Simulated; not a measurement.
Crystal: FeO2.

```
Fe O
1.0
     1.49585    0.86363    4.92114
    -1.49585    0.86363    4.92114
     0.00000   -1.72726    4.92114
Fe O
1 2
Direct
  0.50000 0.50000 0.50000
  0.23208 0.23208 0.23208
  0.76792 0.76792 0.76792
```

The cell comes from a database or a generator and needn't be the stable form of this composition.

Base run:

| Quantity | Value |
| --- | --- |
| Program | unnamed code |
| Functional | PBE |
| Potentials or basis | built-in PAW |
| Cutoff | 420 eV (not typed: the program's choice for these potentials) |
| k mesh | 9 × 9 × 9 |
| Occupations | fermi-dirac, width 0.05 eV |
| Spin | collinear spin, ferromagnetic start |
| Starting moments | [4.5, 0.0, 0.0] μB |
| Fixed moment | 4.5 μB |

Its results: pressure -1.7 GPa; site moments Fe +3.30; O +0.40 μB; largest force 0.265 eV/Å.

**Question.** After a change of settings the same cell gave: pressure 15.4 GPa; site moments Fe +3.78; O +0.83 μB; largest force 0.773 eV/Å. Which change was it?
A. fixed moment from 4.5 μB to 6 μB; moments at the start from [4.5, 0.0, 0.0] to [6.0, 0.0, 0.0]
B. fixed moment from 4.5 μB to 1.5 μB; moments at the start from [4.5, 0.0, 0.0] to [1.5, 0.0, 0.0]
C. fixed moment from 4.5 μB to 0.8 μB; moments at the start from [4.5, 0.0, 0.0] to [0.8, 0.0, 0.0]
D. fixed moment from 4.5 μB to 2.2 μB; moments at the start from [4.5, 0.0, 0.0] to [2.2, 0.0, 0.0]

**Answer.** A.

Caveats: the total moment is fixed, so each spin has its own Fermi level; a cell with one magnetic atom can't hold antiferromagnetic order, which such compounds often take; the thresholds are loose for stress.

Run times: 7 timed runs behind this (PBE single point; inputs of 3 atoms) needed 6.5 to 9.3 s of wall time each (median 7.4 s), on 2 threads of Arm Neoverse V1. Launch command: `dft run input.yaml --threads 2 --pin off --max-ram 5632MiB --backend cpu --events-out ev --progress --plain --runs-dir out`. The hosts were shared, and the program was a development build.
